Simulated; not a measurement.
# MgRh: strain energy, fitted

MgRh, Pm-3m, a = 3.090 Å. The structure is a COD entry; whether it is the stable form wasn't checked. The program: r2SCAN, PAW, 500 eV, Γ-centred 16×16×16 mesh on 2 atoms, Gaussian smearing 0.10 eV; no spin polarisation. Series: biaxial strain in the a-b plane, c and atoms relaxed; x is the strain in per cent. y is the free energy over the unstrained cell, V0 = 14.757 Å³/atom.

```
x (%) y (meV/atom)
 -4.5             ?
 -3.0         16.02
 -1.5          3.97
  0.0          0.00
  1.5          3.85
  3.0         15.35
  4.5         34.16
```

Task: Fit y = c2 x² + c3 x³ to the other rows, turn c2 into a modulus, and predict the missing energy.

Result: Least squares on the rows shown. y = 1.7427 x² − 0.012402 x³. In eV per unit strain² c2 is 17.43; M is the biaxial modulus (E = M V0 ε²): 17.43 × 160.2 / (14.757) = 189 GPa. At x = -4.5 the fit asked for gives 36.42 meV/atom. The run gave 36.28 meV/atom, so the fit is 0.14 meV/atom too high, a small miss on the scale of the series.

Cost: 7 runs of about 12 core-minutes in all, on Arm Neoverse V1 (shared hosts).